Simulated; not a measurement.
The calculation used DFT, PBE, PAW with the program's default frozen-core files, scalar-relativistic.

Each compound is held at the geometry listed; prototypes and MP cells needn't be known phases (conventional cell, sites, settings):

LiZn: Fd-3m, a = 6.22 Å, b = 6.22 Å, c = 6.22 Å, α = 90.00°, β = 90.00°, γ = 90.00°; Li 8a (0.500 0.000 0.500), Zn 8b (0.000 0.000 0.500); COD 1539532, reported, may be off; 9×9×9 k mesh, smearing 0.08 eV, no spin
LiIn: Fd-3m, a = 6.79 Å, b = 6.79 Å, c = 6.79 Å, α = 90.00°, β = 90.00°, γ = 90.00°; Li 8b (0.000 0.000 0.500), In 8a (0.500 0.000 0.500); COD 1539527, reported, may be off; 9×9×9 k mesh, smearing 0.03 eV, no spin
LiCd: Fd-3m, a = 6.66 Å, b = 6.66 Å, c = 6.66 Å, α = 90.00°, β = 90.00°, γ = 90.00°; Li 8a (0.250 0.250 0.250), Cd 8b (0.250 0.750 0.250); MP-relaxed cell mp-1437; 11×11×11 k mesh, smearing 0.05 eV, no spin
LiGa: Fd-3m, a = 6.17 Å, b = 6.17 Å, c = 6.17 Å, α = 90.00°, β = 90.00°, γ = 90.00°; Li 8b (0.000 0.000 0.500), Ga 8a (0.500 0.000 0.500); COD 1540165, reported; 12×12×12 k mesh, smearing 0.05 eV, no spin

Semilocal functionals give too small gaps and can close them; gaps under 0.4 eV may also close off the mesh.

No spin–orbit coupling, which matters for the heavy atoms here.

The table gives the Bader charge on Li.

| compound | charge | gap |
| --- | --- | --- |
| LiZn (Fd-3m) | +0.82 e | none |
| LiIn (Fd-3m) | +0.84 e | none |
| LiCd (Fd-3m) | +0.83 e | none |
| LiGa (Fd-3m) | +0.83 e | none |

Time and hardware: 4 timed runs behind this (inputs of 4 atoms) took 26 to 41 s of wall time each, on one thread (processor not recorded). The program was a development build.
